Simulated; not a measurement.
# TiW: enthalpy against pressure

TiW, Cmmm, a = 3.179 Å, b = 4.541 Å, c = 4.482 Å. The structure is a Materials Project entry; whether it is the stable form wasn't checked. The program: PBE, PAW, 420 eV, Γ-centred 16×16×10 mesh on 2 atoms, Gaussian smearing 0.10 eV; no spin polarisation. Cell and atoms are relaxed at each pressure, and no other structure is tried, so the rows at high pressure may lie past a change of phase. y is the enthalpy over the state at zero pressure; there V0 = 16.176 Å³/atom. The pressures are the targets, met within 0.02 GPa.

```
P (GPa) y (eV/atom)
   -1.0      -0.1012
    0.0       0.0000
    1.0       0.1007
    4.0       0.3997
   12.0       1.1772
   25.0       2.3875
   50.0            ?
   90.0       7.7743
```

Q: Fit y = c1 P + c2 P² + c3 P³ to the other rows, say what c1 and c2 mean, and predict the missing value.

A: Least squares on the rows shown. y = 0.10077 P − 0.00023060 P² + 7.8560×10⁻⁷ P³. Since dH/dP = V, c1 is V0: 0.10077 eV/GPa × 160.2 = 16.143 Å³ against 16.176; c2 = −V0/(2B0) gives B0 = 218 GPa, where a Birch–Murnaghan fit to the volumes of the same runs (not shown) gives 196 GPa: a cubic over this range folds the higher terms into c2. At P = 50.0 the fit asked for gives 4.5602 eV/atom. The run gave 4.5720 eV/atom, so the fit is 0.0118 eV/atom too low, 0.15 % of the span of the series, against an rms of 0.0002 eV/atom on the fitted rows. With a term in P⁴ added, a fit to the same known rows predicts 4.5750 eV/atom, so most of the miss is curvature that the known rows already hold. Also, this row ran on the mesh 18×18×10, its neighbour on 16×16×10, which can shift it a little.

The mesh isn't the same in all rows (16×16×10, 18×18×10). Spin–orbit coupling is left out, which can shift energies with elements as heavy as these.

Cost: 8 of the runs behind this (inputs of 2 atoms) needed 50 s to 2 min of wall time each (median 79 s), on one thread of Intel Xeon Platinum 8559C (Emerald Rapids), where recorded. Of these: PBE cell relaxation, 50 s. Launch command of the longest: `dft run input.yaml --threads 1 --pin off --max-ram 1331MiB --backend cpu --events-out ev --progress --plain --runs-dir out`. Some hosts were shared with other jobs. The program was a development build.
